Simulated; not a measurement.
Input and command of a plane-wave DFT calculation:

```yaml
crystal:
  lattice:
    - [2.7410365461, -4.7476145632, 0.0]
    - [0.0, 0.0, -4.3135842804]
    - [8.2231096383, 4.7476145632, 0.0]
  atoms:
    - { symbol: Cu, position: [0.2338058786, 0.25, 0.0779352929] }
    - { symbol: Cu, position: [0.7338058786, 0.25, 0.5779352929] }
    - { symbol: Cu, position: [0.0, 0.75, 0.1558705857] }
    - { symbol: Cu, position: [0.5, 0.75, 0.6558705857] }
    - { symbol: Cu, position: [0.7338058786, 0.75, 0.4220647071] }
    - { symbol: Cu, position: [0.2338058786, 0.75, 0.9220647071] }
    - { symbol: Cu, position: [0.7661941214, 0.25, 0.0779352929] }
    - { symbol: Cu, position: [0.2661941214, 0.25, 0.5779352929] }
    - { symbol: Cu, position: [0.5, 0.25, 0.3441294143] }
    - { symbol: Cu, position: [0.0, 0.25, 0.8441294143] }
    - { symbol: Cu, position: [0.2661941214, 0.75, 0.4220647071] }
    - { symbol: Cu, position: [0.7661941214, 0.75, 0.9220647071] }
    - { symbol: Sn, position: [0.5, 0.75, 0.1666666667] }
    - { symbol: Sn, position: [0.0, 0.75, 0.6666666667] }
    - { symbol: Sn, position: [0.0, 0.25, 0.3333333333] }
    - { symbol: Sn, position: [0.5, 0.25, 0.8333333333] }
basis:
  ecutwfc: 500
kpoints:
  mp_grid: { grid: [7, 9, 4] }
hamiltonian:
  xc: r2scan
scf:
  occupations: { method: gaussian, width: 0.15 }
output:
  forces: true
  stress: true
  eigenvalues: true
  write_density: true
  write_potential: true
  elf: true
  volumetric_format: npy
```

```bash
dft run input.yaml --threads 2 --pin off --max-ram 5120MiB --backend cpu --events-out ev --progress --plain --runs-dir out
```

Processor: Intel(R) Xeon(R) Processor @ 2.50GHz (Skylake/Cascade Lake), 2 threads, on a host shared with other jobs.

How long does it run, and how much memory does it take?

About 5.2 min on 2 threads of Intel(R) Xeon(R) Processor @ 2.50GHz (Skylake/Cascade Lake), on a shared host, peak memory 2.4 GiB. It solves 171 bands at 60 k points (the mesh reduced by symmetry) with about 5699 plane waves, in 10 SCF iterations.
